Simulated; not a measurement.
**HgO2: what symmetry allows forces and stress to be**

```yaml
crystal:
  lattice:
    - [2.20122, -2.72832, -0.01766]
    - [2.20122, 2.72832, -0.01766]
    - [-1.12324, 0.00000, 3.34761]
  atoms:
    - { symbol: Hg, position: [0.99720, 0.99720, 0.95585] }
    - { symbol: O, position: [0.48889, 0.48889, 0.34041] }
    - { symbol: O, position: [0.51391, 0.51391, 0.70374] }
```

Method: DFT PBE, scalar-relativistic, plane waves, PAW.

Cutoff 420 eV; k points 10×10×10 on the computed 3-atom cell (Γ-centred); Gaussian smearing, width 0.05 eV; no spin polarisation.

This distorted cell has space group Cm, with 2 operations.

Question: Without a calculation: in which directions can each atom feel a force?

Answer: A force must be left unchanged by every operation that keeps its atom in place, so it lies in the space that those operations leave fixed. Atoms that the group maps onto each other feel forces of one size.
```
atom site symmetry operations at the site equivalent to atom allowed force (Cartesian)
 Hg1              m                       2                   1  in the plane normal to (0.00, 1.00, 0.00)
  O2              m                       2                   2  in the plane normal to (0.00, 1.00, 0.00)
  O3              m                       2                   3  in the plane normal to (0.00, 1.00, 0.00)
```

That leaves 6 independent force components of 9, tied by 2 conditions that the forces sum to zero, so 4 remain. A relaxation in this cell that keeps the symmetry moves the atoms in these directions alone.

Question: And the stress tensor?

Answer: It must be invariant under the point group, which leaves 4 independent components: yz, xy vanish.

Question: Do the computed values obey this?

Answer: Yes. Forces (eV/Å):
```
Hg1  1.091  0.000  1.780
O2   0.998  0.000 -7.806
O3  -2.089  0.000  6.026
```

Stress (GPa, compression positive, xx yy zz yz xz xy): 19.50 3.22 57.58 0.00 -3.31 0.00. The program imposes the same operations on density, forces and stress, so this confirms the analysis and is no independent test of the calculation.

Spin–orbit coupling is left out, which can shift energies with elements as heavy as these.

Cost: the PBE single point behind this (3 atoms in its input) took 32 s of wall time on one thread (processor not recorded). Launch command: `dft run input.yaml --threads 1 --pin off --max-ram 1331MiB --backend cpu --events-out ev --progress --plain --runs-dir out`. The program was a development build.
